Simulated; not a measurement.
**NbN: short molecular dynamics**

This session takes NbN and sets out to run short molecular dynamics at set temperatures.

Computed with an electronic-structure code (DFT PBEsol, scalar-relativistic, plane waves, PAW, unless a step's input says otherwise).

### Step 1. The system as given

Symmetry: P-6m2, No. 187, hexagonal system. Conventional cell: a = 2.940 Å, b = 2.940 Å, c = 2.790 Å, α = 90.00°, β = 90.00°, γ = 120.00°. Around Nb (site symmetry -6m2) lie 6 N at 2.20 Å. N (site symmetry -6m2) is surrounded by 6 Nb at 2.20 Å.

Structure file:

```cif
data_structure
_symmetry_space_group_name_H-M 'P-6m2'
_symmetry_Int_Tables_number 187
_cell_length_a 2.9400
_cell_length_b 2.9400
_cell_length_c 2.7900
_cell_angle_alpha 90.000
_cell_angle_beta 90.000
_cell_angle_gamma 120.000
_cell_volume 20.88
loop_
_atom_site_label
_atom_site_type_symbol
_atom_site_symmetry_multiplicity
_atom_site_Wyckoff_symbol
_atom_site_fract_x
_atom_site_fract_y
_atom_site_fract_z
_atom_site_occupancy
Nb1 Nb 1 b 0.00000 0.00000 0.50000 1
N1 N 1 e 0.66667 0.33333 0.00000 1
```

The structure comes from the Crystallography Open Database.

### Step 2. A first look at the start

File input.yaml:

```yaml
crystal:
  lattice:
    - [2.9399979704, 0.0, 0.0]
    - [-1.4699989852, 2.5461129295, 0.0]
    - [0.0, 0.0, 2.79]
  atoms:
    - { symbol: Nb, position: [0.0, 0.0, 0.5] }
    - { symbol: "N", position: [0.6666666667, 0.3333333333, 0.0] }
basis:
  ecutwfc: 420
kpoints:
  mp_grid: { grid: [9, 9, 6] }
hamiltonian:
  xc: pbesol
scf:
  occupations: { method: gaussian, width: 0.1 }
output:
  forces: true
  stress: true
  eigenvalues: true
```

On the command line:

```sh
$ dft run input.yaml --threads 4 --pin off --max-ram 5120MiB --backend cpu --events-out ev --progress --plain --runs-dir out
```

The log of the run (excerpt; [...] marks lines left out):

```text
[...]
SCF converged after 6 iterations
Free energy (F): -4876.553765 eV
[...]
E sigma→0 (E₀):  -4876.552445 eV
Entropy (-TS):   -0.002640 eV (-1.320 meV/atom)
Fermi energy:    19.894578 eV
[...]
--- Forces (eV/Å), atoms counted from 1 ---
  atom   1  Nb    -0.00000000     0.00000000     0.00000000
  atom   2  N      0.00000000     0.00000000     0.00000000
[...]
--- Stress (GPa, compression-positive) ---
        2.465882       0.000000       0.000000
        0.000000       2.465882       0.000000
        0.000000       0.000000      19.129571
  P = ⅓ Tr σ = 8.0204 GPa (80.204 kbar)
--- Band table (eV; the first three rows and the last of 48) ---
  k-point 0: bands = ["-35.5527", "-11.1992", "-11.0811", "-11.0811", "2.9129", "15.1683", "15.1683", "15.7636", "17.5416", "23.1961", "23.2180", "23.2180", "23.4818"]
[...]
```

It took 0.49 s on 4 threads of Arm Neoverse V2, shared host; peak memory 0.27 GiB.

No relaxation comes first: the listed cell is the starting point.

### Step 3. Reference: the perfect supercell

File input.yaml:

```yaml
crystal:
  lattice:
    - [4.4099969557, -2.5461129295, -2.79]
    - [-4.4099969557, -2.5461129295, -2.79]
    - [0.0, 5.0922258589, -2.79]
  atoms:
    - { symbol: Nb, position: [0.5, 0.1666666667, 0.8333333333] }
    - { symbol: Nb, position: [0.1666666667, 0.1666666667, 0.1666666667] }
    - { symbol: Nb, position: [0.8333333333, 0.8333333333, 0.8333333333] }
    - { symbol: Nb, position: [0.8333333333, 0.1666666667, 0.5] }
    - { symbol: Nb, position: [0.5, 0.8333333333, 0.1666666667] }
    - { symbol: Nb, position: [0.1666666667, 0.5, 0.8333333333] }
    - { symbol: Nb, position: [0.1666666667, 0.8333333333, 0.5] }
    - { symbol: Nb, position: [0.8333333333, 0.5, 0.1666666667] }
    - { symbol: Nb, position: [0.5, 0.5, 0.5] }
    - { symbol: "N", position: [0.4444444444, 0.4444444444, 0.1111111111] }
    - { symbol: "N", position: [0.1111111111, 0.4444444444, 0.4444444444] }
    - { symbol: "N", position: [0.7777777778, 0.1111111111, 0.1111111111] }
    - { symbol: "N", position: [0.7777777778, 0.4444444444, 0.7777777778] }
    - { symbol: "N", position: [0.4444444444, 0.1111111111, 0.4444444444] }
    - { symbol: "N", position: [0.1111111111, 0.7777777778, 0.1111111111] }
    - { symbol: "N", position: [0.1111111111, 0.1111111111, 0.7777777778] }
    - { symbol: "N", position: [0.7777777778, 0.7777777778, 0.4444444444] }
    - { symbol: "N", position: [0.4444444444, 0.7777777778, 0.7777777778] }
  symmetry: { detect: false }
basis:
  ecutwfc: 420
kpoints:
  mp_grid: { grid: [2, 2, 2], shift: [0.5, 0.5, 0.5] }
hamiltonian:
  xc: pbesol
scf:
  occupations: { method: gaussian, width: 0.1 }
output:
  forces: true
  stress: true
  eigenvalues: true
```

On the command line:

```sh
$ dft run input.yaml --threads 4 --pin off --max-ram 5120MiB --backend cpu --events-out ev --progress --plain --runs-dir out
```

The log of the run (excerpt; [...] marks lines left out):

```text
Warning: RAYON_NUM_THREADS=4 ignored (pool sized by the plan → 4); use --threads N
[...]
Pseudopotentials: kind: paw
Pseudopotential: Nb, paw, valence charge 13, recommended cutoff 420 eV (normal), Nb.paw
Pseudopotential: N, paw, valence charge 5, recommended cutoff 420 eV (normal), N.paw
Functional definition: PBEsol
[...]
Crystal: 18 atoms, lattice volume = 187.963 Å³
Basis set: ecut = 420 eV, 3693 PW (Γ), exchange–correlation on 80×80×80 points (8 copies of the dense FFT grid, shifted against one another)
Bands: 99, of which v1, the nominal top of the filled ones, is band 81 counted from 1 (80 counted from 0)
Symmetry: 1 space group operations
k-points: 4 of 8 (time reversal used)
[...]
SCF iter   1: F=—  HF=-43888.874163 eV  |F-HF|=—  |Δ(HF+E_count)|=         —  Δρ=1.46e-2  dr2=2.78e-1  ethr=1.77e-3  ⟨swp⟩=5.2  Hψ=1508  notcnv=0
[...]
SCF iter   6: F=-43888.819760 eV  HF=-43888.819760 eV  |F-HF|=4.39e-9  |Δ(HF+E_count)|=   8.58e-9  Δρ=2.67e-6  dr2=1.14e-8  ethr=6.17e-11  ⟨swp⟩=8.5  Hψ=1407  notcnv=0
[...]
SCF converged after 6 iterations
Free energy (F): -43888.819760 eV
[...]
E sigma→0 (E₀):  -43888.819758 eV
Entropy (-TS):   -0.000003 eV (-0.000 meV/atom)
Fermi energy:    19.975644 eV
[...]
--- Forces (eV/Å), atoms counted from 1 ---
  atom   1  Nb    -0.00003598     0.00001621    -0.03867355
  atom   2  Nb     0.00000613    -0.00001426    -0.03868139
  atom   3  Nb     0.00001453    -0.00003915    -0.03869491
  atom   4  Nb     0.00003606     0.00000101    -0.03867372
  atom   5  Nb     0.00001614     0.00003124    -0.03869797
  atom   6  Nb     0.00002188     0.00000183    -0.03867881
  atom   7  Nb    -0.00002784     0.00001049    -0.03867072
  atom   8  Nb    -0.00002376     0.00002154    -0.03870639
[...]
--- Stress (GPa, compression-positive) ---
        1.608062       0.000000      -0.000001
        0.000000       1.608059      -0.000001
       -0.000001      -0.000001      22.229882
  P = ⅓ Tr σ = 8.4820 GPa (84.820 kbar)
--- Band table (eV) ---
[...]
```

Run time: 2.1 s. Hardware: 4 threads of Arm Neoverse V2, shared host; peak memory 0.58 GiB.

### Step 4. The perfect supercell under the smearing of the next run

input.yaml, as its differences from that of step 3:

```diff
@@ -24,3 +24,2 @@
     - { symbol: "N", position: [0.4444444444, 0.7777777778, 0.7777777778] }
-  symmetry: { detect: false }
 basis:
@@ -32,3 +31,3 @@
 scf:
-  occupations: { method: gaussian, width: 0.1 }
+  occupations: { method: fermi_dirac, width: 0.0689 }
 output:
```

On the command line:

```sh
$ dft run input.yaml --threads 4 --pin off --max-ram 5120MiB --backend cpu --events-out ev --progress --plain --runs-dir out
```

The log of the run (excerpt; [...] marks lines left out):

```text
[...]
SCF converged after 6 iterations
Free energy (F): -43888.821370 eV
[...]
E sigma→0 (E₀):  -43888.816836 eV
Entropy (-TS):   -0.009068 eV (-0.504 meV/atom)
Fermi energy:    19.935085 eV
[...]
--- Forces (eV/Å), atoms counted from 1 ---
  atom   1  Nb    -0.00000000    -0.00000000    -0.03889231
  atom   2  Nb     0.00000000    -0.00000000    -0.03889231
  atom   3  Nb    -0.00000000    -0.00000000    -0.03889231
  atom   4  Nb     0.00000000    -0.00000000    -0.03889231
  atom   5  Nb    -0.00000000    -0.00000000    -0.03889231
  atom   6  Nb     0.00000000    -0.00000000    -0.03889231
  atom   7  Nb     0.00000000    -0.00000000    -0.03889231
  atom   8  Nb    -0.00000000    -0.00000000    -0.03889231
[...]
--- Stress (GPa, compression-positive) ---
        1.651571      -0.000000      -0.000000
       -0.000000       1.651571       0.000000
        0.000000       0.000000      22.164280
  P = ⅓ Tr σ = 8.4891 GPa (84.891 kbar)
--- Band table (eV) ---
[...]
```

Run time: 1.1 s. Hardware: 4 threads of Arm Neoverse V2, shared host; peak memory 0.45 GiB.

### Step 5. Molecular dynamics, 800 K

58 steps of 1 fs with no thermostat (constant energy), velocities drawn for 800 K, at 1.02 times the reference volume.

input.yaml, as its differences from that of step 4:

```diff
@@ -2,5 +2,5 @@
   lattice:
-    - [4.4099969557, -2.5461129295, -2.79]
-    - [-4.4099969557, -2.5461129295, -2.79]
-    - [0.0, 5.0922258589, -2.79]
+    - [4.4392030846, -2.5629750959, -2.8084773597]
+    - [-4.4392030846, -2.5629750959, -2.8084773597]
+    - [0.0, 5.1259501918, -2.8084773597]
   atoms:
@@ -32,2 +32,4 @@
   occupations: { method: fermi_dirac, width: 0.0689 }
+  lower_state_search: "off"
+  convergence: { dr2_threshold: 1.0e-07 }
 output:
@@ -35,2 +37,8 @@
   stress: true
-  eigenvalues: true
+md:
+  timestep: 1.0
+  n_steps: 58
+  ensemble: nve
+  temperature: 800.0
+  initial_velocities: maxwell_boltzmann
+  seed: 21367
```

On the command line:

```sh
$ dft run input.yaml --threads 4 --pin off --max-ram 5120MiB --backend cpu --events-out ev --progress --plain --runs-dir out
```

The log of the run (excerpt; [...] marks lines left out):

```text
Warning: md: disabling space-group detection — thermal motion breaks the input geometry's symmetry, so no spatial operation reduces the k-mesh or symmetrises the density; time reversal is kept, so that k and −k are solved as one point where they differ and the mesh holds both, and exact [...]
Warning: output.stress: scf.convergence.dr2_threshold = 1e-7 eV (the SCF's general default) is looser than the 1.8e-9 eV advised for a printed stress (1e-10 eV for each atom of the cell: 18). What an SCF threshold leaves in a stress goes as its square root, and in the free energy as the [...]
Warning: RAYON_NUM_THREADS=4 ignored (pool sized by the plan → 4); use --threads N
[...]
Pseudopotentials: kind: paw
Pseudopotential: Nb, paw, valence charge 13, recommended cutoff 420 eV (normal), Nb.paw
Pseudopotential: N, paw, valence charge 5, recommended cutoff 420 eV (normal), N.paw
Functional definition: PBEsol
[...]
Crystal: 18 atoms, lattice volume = 191.722 Å³
Basis set: ecut = 420 eV, 3765 PW (Γ), exchange–correlation on 80×80×80 points (8 copies of the dense FFT grid, shifted against one another)
Bands: 99, of which v1, the nominal top of the filled ones, is band 81 counted from 1 (80 counted from 0)
Symmetry: 1 space group operations
k-points: 4 of 8 (time reversal used)
[...]
SCF iter   1: F=—  HF=-43888.989633 eV  |F-HF|=—  |Δ(HF+E_count)|=         —  Δρ=1.43e-2  dr2=2.78e-1  ethr=1.77e-3  ⟨swp⟩=5.2  Hψ=1507  notcnv=0  defer=1
[...]
md step     0: t =     0.00 fs  T =   800.0 K  F+E_penalty+E_count = -43888.93629290 eV  E_kin = 1.757936 eV  conserved = -43887.17835691 eV  P_inst = 2.4167 GPa  (6 SCF iters)
[...]
md step     2: t =     2.00 fs  T =   776.9 K  F+E_penalty+E_count = -43888.88551881 eV  E_kin = 1.707219 eV  conserved = -43887.17830026 eV  P_inst = 2.5074 GPa  (6 SCF iters)
[...]
md step     4: t =     4.00 fs  T =   711.1 K  F+E_penalty+E_count = -43888.74062855 eV  E_kin = 1.562617 eV  conserved = -43887.17801120 eV  P_inst = 2.7681 GPa  (6 SCF iters)
[...]
md step     6: t =     6.00 fs  T =   611.4 K  F+E_penalty+E_count = -43888.52101498 eV  E_kin = 1.343497 eV  conserved = -43887.17751844 eV  P_inst = 3.1620 GPa  (2 SCF iters)
md step     7: t =     7.00 fs  T =   553.2 K  F+E_penalty+E_count = -43888.39281887 eV  E_kin = 1.215602 eV  conserved = -43887.17721667 eV  P_inst = 3.3903 GPa  (2 SCF iters)
md step     8: t =     8.00 fs  T =   492.3 K  F+E_penalty+E_count = -43888.25873072 eV  E_kin = 1.081836 eV  conserved = -43887.17689454 eV  P_inst = 3.6275 GPa  (2 SCF iters)
```

### Step 6. The log goes on: dynamics (nve) at 800 K, volume x 1.02

The log, continued (excerpt; [...] marks lines left out):

```text
md step     9: t =     9.00 fs  T =   431.1 K  F+E_penalty+E_count = -43888.12396535 eV  E_kin = 0.947398 eV  conserved = -43887.17656693 eV  P_inst = 3.8639 GPa  (2 SCF iters)
[...]
md step    21: t =    21.00 fs  T =   260.9 K  F+E_penalty+E_count = -43887.74968275 eV  E_kin = 0.573202 eV  conserved = -43887.17648079 eV  P_inst = 4.2888 GPa  (2 SCF iters)
[...]
md step    33: t =    33.00 fs  T =   395.0 K  F+E_penalty+E_count = -43888.04523795 eV  E_kin = 0.867876 eV  conserved = -43887.17736229 eV  P_inst = 3.6212 GPa  (3 SCF iters)
[...]
md step    45: t =    45.00 fs  T =   235.8 K  F+E_penalty+E_count = -43887.69424468 eV  E_kin = 0.518247 eV  conserved = -43887.17599744 eV  P_inst = 4.5426 GPa  (2 SCF iters)
[...]
E sigma→0 (E₀):  -43888.513320 eV
Entropy (-TS):   -0.008879 eV (-0.493 meV/atom)
Fermi energy:    19.484742 eV
[...]
--- Forces (eV/Å), atoms counted from 1 ---
  atom   1  Nb     0.85839396    -0.10248706    -0.85882056
  atom   2  Nb    -0.33757083    -0.40123105    -0.05959715
  atom   3  Nb     0.15518124    -0.12340786     0.37697900
  atom   4  Nb     0.33115940    -0.28977693    -0.03673173
  atom   5  Nb    -0.10233483    -0.14792323     0.18260154
  atom   6  Nb    -0.70157150    -0.26556167     0.64599979
  atom   7  Nb    -0.36025871     0.17152660    -1.07655396
  atom   8  Nb    -0.37947470     0.38115938     0.14148595
[...]
--- Stress (GPa, compression-positive) ---
       -3.836910       0.092388       0.078678
        0.092388      -3.922762       0.147390
        0.078678       0.147390      14.781857
  P = ⅓ Tr σ = 2.3407 GPa (23.407 kbar)
--- MD trajectory: 58 steps, t = 0.0 → 58.0 fs ---
  final state: T = 609.9 K   F+E_penalty+E_count = -43888.51775952 eV   E_kin = 1.340236 eV
  conserved energy: peak-to-peak 2.992e-3 eV (1.662e-4 eV/atom) over 58.0 fs
```

Run time: 76 s. Hardware: 4 threads of Arm Neoverse V2, shared host; peak memory 0.63 GiB.

### Step 7. Traces and frames

One row in 3; energies are changes from the first frame, and the pressure holds the kinetic part:

```
time (fs)  T (K)  potential (meV/atom)  conserved (meV/atom)  pressure (GPa)
      0.0    800                   0.0                  0.00             2.4
      3.0    749                   6.2                  0.01             2.6
      6.0    611                  23.1                  0.05             3.2
      9.0    431                  45.1                  0.10             3.9
     12.0    269                  64.9                  0.15             4.5
     15.0    179                  76.0                  0.17             4.8
     18.0    183                  75.5                  0.15             4.7
     21.0    261                  65.9                  0.10             4.3
     24.0    363                  53.4                  0.06             3.8
     27.0    436                  44.5                  0.03             3.5
     30.0    447                  43.1                  0.03             3.4
     33.0    395                  49.5                  0.06             3.6
     36.0    309                  60.0                  0.09             4.0
     39.0    232                  69.4                  0.13             4.4
     42.0    203                  73.1                  0.14             4.6
     45.0    236                  69.0                  0.13             4.5
     48.0    322                  58.5                  0.11             4.3
     51.0    432                  45.0                  0.08             3.8
     54.0    532                  32.7                  0.06             3.5
     57.0    598                  24.7                  0.05             3.2
```

Frames as positions (Å) and forces (eV/Å):

```xyz
18
Lattice="4.439 -2.563 -2.808 -4.439 -2.563 -2.808 0.000 5.126 -2.808" Properties=species:S:1:pos:R:3:forces:R:3 pbc="T T T" time_fs=39.0 T_K=232
Nb    1.423    2.535   -4.150    1.013    0.590   -1.194
Nb   -0.012    0.024   -1.372    0.703   -0.631   -0.323
Nb   -0.050    0.007   -7.013    1.099    0.607    0.244
Nb    2.978    0.045   -4.262   -0.841   -1.064    1.066
Nb   -1.504   -2.575   -4.283    0.172    0.674    2.229
Nb   -1.444    2.524   -4.271   -0.859    1.158    1.326
Nb   -2.941    0.079   -4.166   -0.472   -1.808   -0.517
Nb    1.536   -2.601   -4.168   -1.127    1.555   -1.112
Nb    0.022   -0.053   -4.253   -0.205    0.642    1.238
N    -0.022   -1.731   -2.802    0.409    0.046   -0.297
N    -1.398    0.812   -2.716   -0.886    0.618   -1.530
N     3.036   -1.663   -2.737   -1.332   -0.637   -1.251
N     1.530    0.894   -5.762   -0.426   -1.197    2.529
N     1.444    0.804   -2.757    0.270    0.712   -0.912
N    -3.054   -1.634   -2.800    1.260   -0.789   -0.126
N    -0.036    3.464   -2.735    0.612   -0.416   -1.254
N    -0.017   -1.720   -5.663    0.181    0.383    0.858
N    -1.527    0.877   -5.573    0.430   -0.442   -0.973
18
Lattice="4.439 -2.563 -2.808 -4.439 -2.563 -2.808 0.000 5.126 -2.808" Properties=species:S:1:pos:R:3:forces:R:3 pbc="T T T" time_fs=58.0 T_K=610
Nb    1.447    2.555   -4.194    0.858   -0.102   -0.859
Nb    0.015    0.019   -1.406   -0.338   -0.401   -0.060
Nb   -0.012    0.021   -7.031    0.155   -0.123    0.377
Nb    2.959    0.011   -4.225    0.331   -0.290   -0.037
Nb   -1.494   -2.559   -4.233   -0.102   -0.148    0.183
Nb   -1.457    2.562   -4.244   -0.702   -0.266    0.646
Nb   -2.954    0.018   -4.183   -0.360    0.172   -1.077
Nb    1.499   -2.580   -4.205   -0.379    0.381    0.141
Nb    0.009   -0.046   -4.173   -0.381    0.765   -1.539
N    -0.026   -1.773   -2.834    0.459    0.533    0.369
N    -1.452    0.817   -2.813   -0.263    0.522    0.146
N     2.986   -1.690   -2.846   -0.436   -0.167    0.595
N     1.525    0.795   -5.592   -0.658    0.673   -0.498
N     1.459    0.819   -2.850    0.333    0.451    0.844
N    -3.034   -1.615   -2.817    0.948   -1.216    0.136
N     0.023    3.426   -2.833   -0.352    0.015    0.482
N    -0.042   -1.631   -5.614    0.478   -0.962   -0.074
N    -1.515    0.841   -5.631    0.410    0.165    0.224
```

Pair distribution functions g(r) over the second half, up to half the cell's height:

```
r (Å)  N-Nb  N-N  Nb-Nb
 1.95   0.0  0.0    0.0
 2.05   0.8  0.0    0.0
 2.15   8.3  0.0    0.0
 2.25   9.8  0.0    0.0
 2.35   1.8  0.0    0.0
 2.45   0.0  0.0    0.0
 2.55   0.0  0.0    0.0
 2.65   0.0  0.4    0.0
 2.75   0.0  1.8    1.8
```

### Step 8. What came out

```
                                                quantity                value
               mean temperature, second half (800 K run)  371 K, spread 126 K
                  mean pressure, second half (800 K run)              3.9 GPa
mean potential energy above the perfect cell (800 K run)          46 meV/atom
       mean square move, first to last frame (800 K run)   N 0.00, Nb 0.00 Å²
      largest change of the conserved energy (800 K run)        0.17 meV/atom
```

What this shows: Over the second half of the 800 K run the temperature averages 371 K, with a standard deviation of 126 K; without a thermostat part of the starting kinetic energy has gone into potential energy. The conserved energy moves by 0.17 meV/atom, 0.2 % of the kinetic energy at the starting temperature, which is small. Among the stored frames no atom gets farther than 0.2 Å from its first place (drift of the whole removed), against a shortest distance of 2.21 Å, so within this short run the atoms stay near their sites. The trajectories are far too short for converged averages.
